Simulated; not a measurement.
**NbAl3: the effect of functional**

Crystal: NbAl3.

```xyz
4
Lattice="-1.9297 1.9297 4.3209 1.9297 -1.9297 4.3209 1.9297 1.9297 -4.3209" Properties=species:S:1:pos:R:3 pbc="T T T"
Nb    0.0000    0.0000    0.0000
Al    1.9297    0.0000    2.1604
Al    0.0000    1.9297    2.1604
Al    0.0000    0.0000    4.3209
```

The cell comes from a database or a generator and needn't be the stable form of this composition.

The cell isn't the ideal one: volume scaled by 1.02.

Alike in all runs:

| Item | Value |
| --- | --- |
| Program | unnamed code |
| Task | single point |
| Potentials or basis | all-electron LAPW, scalar-relativistic |
| Cutoff | 187 eV (chosen from the basis error) |
| Basis error allowed | 0.002 eV/atom |
| k mesh | 10 × 10 × 10 |
| Occupations | fermi-dirac, width 0.05 eV |
| Spin | no spin polarisation |

```tsv
functional	pressure (GPa)
LDA	-6.3
PBEsol	-3.5
r2SCAN	?
```

Task: What does the run with functional r2SCAN give?

Result: Pressure -2.6 GPa.

Wall time of the runs with 4 atoms in the input: LDA single point, 20 s; PBEsol single point, 20 s; r2SCAN single point, 22 s. They ran on 2 threads of Arm Neoverse V2. Each time covers all that its run computed. The hosts were shared, and the program was a development build.
